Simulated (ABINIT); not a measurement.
# Te2Pt (Moncheite) (P-3m1) in ABINIT: a series of runs, part 2 of 2

ABINIT 10.8.3 (patched build).

## Step 3: Band structure, rPW86PBE

The input, run.abi:

```
# Datasets: ground state, then fixed potential
ndtset 2

# Pseudopotentials
pp_dirpath "./"
pseudos "Pt.GGA_PBE-JTH.xml, Te.GGA_PBE-JTH.xml"

# Structure
acell 3*1.0
rprim
     7.5778017597     0.0000000000     0.0000000000
    -3.7889008799     6.5625688288     0.0000000000
     0.0000000000     0.0000000000     9.8284655742
ntypat 2
znucl 78 52
natom 3
typat 1 2 2
xred
     0.0000000000     0.0000000000     0.0000000000
     0.6666666667     0.3333333333     0.7500000000
     0.3333333333     0.6666666667     0.2500000000

# Plane-wave basis
ecut 16.0
pawecutdg 32.0

# Exchange and correlation
ixc -144130

# Bands and occupations
occopt 3
tsmear 0.00183747

# SCF cycle
nstep 100

# Output
iomode 3
prtwf 0
prteig 0
prtebands 0
prtden1 1

# Dataset 1
kptopt1 1
ngkpt1 8 8 5
nshiftk1 1
shiftk1 0.0 0.0 0.0
nband1 15
tolvrs1 1.0e-9

# Dataset 2: bands along G-M-K-G-A-L-H-A
iscf2 -2
getden2 1
nband2 21
nbdbuf2 4
tolwfr2 1.0e-11
kptopt2 -7
ndivsm2 5
prteig2 1
prtvol2 -3
kptbounds2
     0.0000000000     0.0000000000     0.0000000000
     0.5000000000     0.0000000000     0.0000000000
     0.3333333333     0.3333333333     0.0000000000
     0.0000000000     0.0000000000     0.0000000000
     0.0000000000     0.0000000000     0.5000000000
     0.5000000000     0.0000000000     0.5000000000
     0.3333333333     0.3333333333     0.5000000000
     0.0000000000     0.0000000000     0.5000000000
```

Potentials or basis: JTH PAW PBE v2.0.

On the command line:

```console
> abinit run.abi > log 2>&1
```

run.abo:

```text
.Version 10.8.3 of ABINIT
 DATASET    1 : space group P-3 m 1 (#164); Bravais hP (primitive hexag.)
================================================================================
 Values of the parameters that define the memory need for DATASET  1.
     intxc =       0    ionmov =       0      iscf =      17    lmnmax =      18
     lnmax =       6     mgfft =      36  mpssoang =       3    mqgrid =    3001
     natom =       3  nloc_mem =       2    nspden =       1   nspinor =       1
    nsppol =       1      nsym =      12    n1xccc =       1    ntypat =       2
    occopt =       3   xclevel =       2
       mpw =        1506          nfft =       32400          nkpt =          40
 PAW method is used; the additional fine FFT grid is defined by:
   mgfftf=        54    nfftf =     86400
================================================================================
================================================================================

 DATASET    2 : space group P-3 m 1 (#164); Bravais hP (primitive hexag.)
================================================================================
 Values of the parameters that define the memory need for DATASET  2.
     intxc =       0    ionmov =       0      iscf =      -2    lmnmax =      18
     lnmax =       6     mgfft =      36  mpssoang =       3    mqgrid =    3001
     natom =       3  nloc_mem =       2    nspden =       1   nspinor =       1
    nsppol =       1      nsym =      12    n1xccc =       1    ntypat =       2
    occopt =       3   xclevel =       2
       mpw =        1515          nfft =       32400          nkpt =          55
[... 1017 lines left out ...]
  -0.62190   -0.58188   -0.35350   -0.34476   -0.30108   -0.27970   -0.27880   -0.22045
  -0.19881   -0.16740   -0.13583   -0.08297   -0.06524    0.04007    0.04791    0.10166
   0.11880    0.12272    0.18095    0.20095    0.23595
 kpt#  54, nband= 21, wtk=  1.00000, kpt=  0.0333  0.0333  0.5000 (reduced coord)
  -0.62589   -0.58307   -0.34924   -0.34680   -0.30168   -0.27598   -0.27563   -0.20811
  -0.19780   -0.16918   -0.15047   -0.05562   -0.04861    0.03846    0.05169    0.07426
   0.10393    0.14102    0.16410    0.17616    0.20049
 kpt#  55, nband= 21, wtk=  1.00000, kpt=  0.0000  0.0000  0.5000 (reduced coord)
  -0.62724   -0.58348   -0.34754   -0.34754   -0.30208   -0.27463   -0.27463   -0.21186
  -0.17647   -0.16960   -0.16960   -0.04163   -0.04163    0.03089    0.06421    0.06421
   0.09154    0.15014    0.16220    0.17385    0.17385

== END DATASET(S) ==============================================================
================================================================================

 -outvars: echo values of variables after computation  --------
            acell      1.0000000000E+00  1.0000000000E+00  1.0000000000E+00 Bohr
           etotal1    -4.3689527014E+01
            fcart1    -0.0000000000E+00 -0.0000000000E+00 -0.0000000000E+00
                      -7.1066657813E-29  4.1030354018E-29 -3.1186540224E-02
                       7.1066657813E-29 -4.1030354018E-29  3.1186540224E-02
            rprim      7.5778017597E+00  0.0000000000E+00  0.0000000000E+00
                      -3.7889008799E+00  6.5625688288E+00  0.0000000000E+00
                       0.0000000000E+00  0.0000000000E+00  9.8284655742E+00
           strten1    -5.9206767087E-04 -5.9206767126E-04 -4.9422749609E-04
                       0.0000000000E+00  0.0000000000E+00  1.7245798049E-13
           xangst      0.0000000000E+00  0.0000000000E+00  0.0000000000E+00
                       2.0049999986E+00  1.1575872889E+00  3.9007499974E+00
                      -1.7639340815E-11  2.3151745779E+00  1.3002499991E+00
             xred      0.0000000000E+00  0.0000000000E+00  0.0000000000E+00
                       6.6666666667E-01  3.3333333333E-01  7.5000000000E-01
                       3.3333333333E-01  6.6666666667E-01  2.5000000000E-01
 Calculation completed.
```

Results:

- Free energy: -1188.8526 eV
- Pressure: 16.5 GPa
- Largest force: 1.604 eV/Å
- Band gap on the k mesh: none (metal or under the smearing width)
- Valence electrons inside the program's atomic spheres: Pt 8.77; Te 3.15

Forces in eV/Å, atoms in the order of the input:
```
Pt   0.000  0.000  0.000
Te   0.000  0.000 -1.604
Te   0.000  0.000  1.604
```

Levels at the corners of the path, in eV from the Fermi level:
```csv
point,band 7,band 8,band 9,band 10,band 11,band 12,band 13,band 14,band 15,band 16
Γ,-4.13,-2.85,-0.74,-0.74,1.04,1.04,1.22,2.76,4.32,5.99
M,-3.82,-3.77,-3.68,-3.59,-3.02,0.15,2.49,3.68,5.39,5.93
K,-4.66,-3.98,-2.31,-2.14,-2.14,-0.23,-0.23,2.79,6.53,7.85
Γ,-4.13,-2.85,-0.74,-0.74,1.04,1.04,1.22,2.76,4.32,5.99
A,-4.16,-2.46,-1.49,-1.31,-1.31,2.18,2.18,4.15,5.06,5.06
L,-3.84,-3.74,-3.46,-2.82,-0.92,0.51,1.29,4.23,4.36,6.47
H,-4.34,-4.22,-3.82,-2.91,-2.91,2.32,2.32,5.86,6.89,6.89
A,-4.16,-2.46,-1.49,-1.31,-1.31,2.18,2.18,4.15,5.06,5.06
```

Caveat: so large a pressure means that the cell lies far from this level's equilibrium, or that cutoff or potentials fall short; the potentials were made for another functional, which shifts forces and pressure; spin-orbit coupling is left out, which moves the levels of the heavy elements.

## Step 4: The reference run

An earlier run on the cell as given: functional PBE; potentials or basis JTH PAW PBE v2.0; cutoff 435 eV; k mesh 8 × 8 × 5; occupations fermi-dirac, width 0.05 eV; no spin polarisation.

- Pressure: 9.9 GPa
- Largest force: 1.199 eV/Å
- Band gap on the k mesh: none (metal or under the smearing width)
- Valence electrons inside the program's atomic spheres: Pt 8.77; Te 3.13

## Step 5: The runs side by side

| task | level | potentials or basis | cutoff (eV) | fine-grid cutoff | gap on the mesh (eV) | pressure (GPa) | largest force (eV/Å) |
| --- | --- | --- | --- | --- | --- | --- | --- |
| band structure | LDA | JTH PAW LDA v2.0 | 544 | 1088.46 eV | none | 3.1 | 0.78 |
| band structure | rPW86PBE | JTH PAW PBE v2.0 | 435 | 870.764 eV | none | 16.5 | 1.60 |
| single point | PBE | JTH PAW PBE v2.0 | 435 | 870.764 eV | none | 9.9 | 1.20 |

Alike in all rows: no spin polarisation; cell as given; k mesh 8 × 8 × 5; smearing fermi-dirac 0.05 eV.

Caveats: spin-orbit coupling is left out, which moves the levels of the heavy elements (some runs); so large a pressure means that the cell lies far from this level's equilibrium, or that cutoff or potentials fall short (some runs); the potentials were made for another functional, which shifts forces and pressure (some runs); forces of over 1 eV/Å show positions far from the minimum, so gaps and moduli don't describe the material at rest (some runs).

Total energies depend on the potentials used, so only differences within one code and one set of settings carry meaning.
